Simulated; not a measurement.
**Notes on NbInO4**

```
In Nb O
1.0
     5.10960    0.00000    0.00000
     0.00000    5.73231    0.00000
    -0.09472    0.00000    4.80223
In Nb O
2 2 8
Direct
  0.25000 0.31750 0.50000
  0.75000 0.68250 0.50000
  0.25000 0.82210 0.00000
  0.75000 0.17790 0.00000
  0.90100 0.38200 0.26000
  0.59900 0.38200 0.74000
  0.09900 0.61800 0.74000
  0.40100 0.61800 0.26000
  0.43800 0.10200 0.21700
  0.06200 0.10200 0.78300
  0.56200 0.89800 0.78300
  0.93800 0.89800 0.21700
```

Method: r2SCAN, no spin polarisation; PAW, plane waves to 500 eV, 5×5×5 Γ-centred mesh, fermi-dirac occupations (width 0.0756 eV), atoms fixed.

Question: Give the Bader charges.

Answer: Bader charges in e: Nb +2.89, In +2.06, O -1.26 to -1.21. In the mean Nb gives up most and O takes most.

Question: Is there a gap, and of what kind?

Answer: The gap is 3.97 eV, indirect (the least direct gap found is 4.05 eV).

Question: Where is the largest force?

Answer: The largest is on O6 (and as large on other atoms): 0.24 eV/Å, components (-0.09, 0.20, -0.10). It makes 163° with the line to a nearest neighbour, Nb4 at 1.87 Å, pointing away from it.

Question: Is the cell too large or too small?

Answer: The pressure is 7.0 GPa (compression positive), so with the atoms held at these fractions the cell would first expand.

Question: Describe some of the short contacts.

Answer: Nb–O at 1.87 Å: least valence density 1.17 e/Å³ and ELF 0.30 there. In–O at 2.09 Å: least valence density 0.58 e/Å³ and ELF 0.16 there. These are pseudo-fields; inside the PAW spheres they differ from the all-electron ones.

Origin: a database entry at a rescaled volume.

The run behind this (12 atoms in its input) took 2.3 min of wall time on one thread (processor not recorded). The program was a development build.
